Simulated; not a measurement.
The following input was run with an electronic-structure code.

```yaml
crystal:
  lattice:
    - [-2.9263729303, 2.9263729303, 5.0518832809]
    - [2.9263729303, -2.9263729303, 5.0518832809]
    - [2.9263729303, 2.9263729303, -5.0518832809]
  atoms:
    - { symbol: Zn, position: [0.0, 0.0, 0.0] }
    - { symbol: Zn, position: [0.75, 0.25, 0.5] }
    - { symbol: Cl, position: [0.375, 0.3379660761, 0.4629660761] }
    - { symbol: Cl, position: [0.6620339239, 0.125, 0.0370339239] }
    - { symbol: Cl, position: [0.875, 0.9120339239, 0.5370339239] }
    - { symbol: Cl, position: [0.0879660761, 0.625, -0.0370339239] }
basis:
  ecutwfc: 420
kpoints:
  mp_grid: { grid: [6, 6, 6] }
  band_path:
    path:
      - [[0.0, 0.0, 0.0], [0.0, 0.0, 0.5], [0.25, 0.25, 0.25], [0.0, 0.5, 0.0], [0.0, 0.0, 0.0], [0.5, 0.5, -0.5], [0.33388663, 0.66611337, -0.33388663]]
      - [[-0.33388663, 0.33388663, 0.33388663], [0.0, 0.0, 0.0]]
      - [[0.0, 0.0, 0.5], [-0.16777325, 0.16777325, 0.5]]
      - [[0.5, 0.5, -0.16777325], [0.5, 0.5, -0.5]]
    npoints: 14
hamiltonian:
  xc: pbe
scf:
  occupations: { method: gaussian, width: 0.02 }
  n_extra_bands: 15
output:
  forces: true
  stress: true
  eigenvalues: true
  populations: true
  dos: { projected: true, de: 0.02, nscf_kmesh: { grid: [9, 9, 9] } }
  bader: true
  write_density: true
  write_potential: true
  elf: true
  volumetric_format: npy
```

Command:
```bash
dft run input.yaml --threads 1 --pin off --max-ram 2560MiB --backend cpu --events-out ev --progress --plain --runs-dir out
```

Theory: DFT PBE, scalar-relativistic, plane waves, PAW.

Part of what the program printed, abridged (final results; tables in files aren't shown):

```
SCF 1 converged in 7 iterations: F = -10963.006133 eV  dr2 = 3.19e-9
SCF converged after 7 iterations
Free energy (F): -10963.006133 eV
Harris-Foulkes:  -10963.006133 eV  (|F-HF|=2.22e-9)
Internal energy: -10963.006133 eV  (E = F + TS)
E sigma→0 (E₀):  -10963.006133 eV
Fermi energy:    2.191879 eV
--- Per-component energies (eV) ---
  E_band       = -226.000264
  E_kinetic    = 902.922843
  E_local      = -6081.880918  (includes V_loc(G=0)·N_el)
  E_nonlocal   = 1349.536144
  E_hartree    = 2491.632510
  E_xc         = -698.979839
  E_vxc        = -586.866717  (∫ρ·V_xc dr)
  E_paw        = -6299.849739  (= ΣΔE_a)
  E_vpaw       = -792.975722  (= ΣTr[D̂ρ^β])
  E_aug_tail   = -0.000379  (compensation charges beyond the density's cutoff)
  E_ewald      = -2626.386754
  E_smearing   =  0.000000  (= −TS)
--- Forces (eV/Å), atoms counted from 1 ---
  atom   1  Zn     0.00000000     0.00000000     0.00000000
  atom   2  Zn     0.00000000     0.00000000     0.00000000
  atom   3  Cl    -0.00252950     0.00000000     0.00000000
  atom   4  Cl     0.00000000     0.00252950     0.00000000
  atom   5  Cl     0.00252950     0.00000000     0.00000000
  atom   6  Cl     0.00000000    -0.00252950     0.00000000
--- Stress (GPa, compression-positive) ---
        0.046247       0.000000       0.000000
        0.000000       0.046247       0.000000
        0.000000       0.000000      -0.000287
  P = ⅓ Tr σ = 0.0307 GPa (0.307 kbar)
--- Band table (eV; the first three rows and the last of 30) ---
  k-point 0: bands = ["-13.4998", "-12.9747", "-12.9747", "-12.9026", "-4.9665", "-4.8392", "-4.8392", "-4.6629", "-4.5785", "-4.4519", "-4.3866", "-4.3866", "-4.3857", "-4.3195", "-3.9854", "-2.1340", "-2.0219", "-2.0219", "-1.5287", "-1.3113", "-0.7491", "-0.6329", "-0.6329", "0.0555", "0.0555", "0.1433", "4.2405", "6.7823", "6.9601", "8.4907", "8.4907", "8.9108", "9.5486", "9.5486", "10.2021", "10.2224", "10.7933", "10.8027", "12.7567", "12.7567", "13.0369"]
  k-point 1: bands = ["-13.4521", "-13.0043", "-12.9861", "-12.9145", "-4.9582", "-4.8465", "-4.8388", "-4.6641", "-4.5691", "-4.4770", "-4.4363", "-4.4013", "-4.3601", "-4.3314", "-3.8910", "-2.5993", "-1.9572", "-1.6944", "-1.4136", "-1.3221", "-0.6522", "-0.5631", "-0.5330", "-0.1771", "0.0057", "0.0239", "4.6391", "6.6549", "7.3035", "8.1111", "8.7428", "8.8482", "9.3553", "9.9755", "10.1511", "10.1962", "10.6702", "10.8222", "12.2163", "12.5352", "12.7352"]
  k-point 2: bands = ["-13.3304", "-13.0777", "-13.0041", "-12.9542", "-4.9341", "-4.8678", "-4.8242", "-4.6999", "-4.5493", "-4.5121", "-4.4680", "-4.4239", "-4.3672", "-4.3460", "-3.6915", "-3.0681", "-1.7830", "-1.6309", "-1.5171", "-0.9223", "-0.6754", "-0.4104", "-0.3743", "-0.2736", "-0.1589", "-0.1125", "5.2864", "6.1968", "7.7045", "7.9207", "9.0593", "9.0676", "9.5209", "9.5735", "9.7249", "10.4134", "10.7186", "10.7896", "11.6524", "11.8873", "12.4730"]
  k-point 29: bands = ["-13.2082", "-13.2082", "-12.9805", "-12.9805", "-4.9155", "-4.9155", "-4.8135", "-4.8135", "-4.5976", "-4.5976", "-4.4939", "-4.4939", "-4.3863", "-4.3863", "-3.0264", "-3.0264", "-1.5148", "-1.5148", "-0.9687", "-0.9687", "-0.6883", "-0.6883", "-0.6804", "-0.6804", "-0.2050", "-0.2050", "5.9621", "5.9621", "6.8215", "6.8215", "7.7519", "7.7519", "10.1879", "10.1879", "10.9808", "10.9808", "11.5006", "11.5006", "12.0067", "12.0067", "12.1299"]
--- Löwdin populations: 6 sites ---
  site symbol q [e]
     0     Zn     10.6331
     1     Zn     10.6331
     2     Cl      7.5878
     3     Cl      7.5878
     4     Cl      7.5878
     5     Cl      7.5878
  spilling = 0.007356 (of n_electrons = 52.000000)
--- Bader charges: 6 sites ---
  site symbol charge [e]  shift [e]
     0     Zn      1.1129     0.0052
     1     Zn      1.1129     0.0052
     2     Cl     -0.5565     0.0026
     3     Cl     -0.5565     0.0026
     4     Cl     -0.5565     0.0026
     5     Cl     -0.5565     0.0026
  estimated error of the sums over rays = 1.8e-4 e
```

The run converged.

Cost: the PBE single point behind this (6 atoms in its input) needed 4 min on one thread (processor not recorded). The program was a development build.
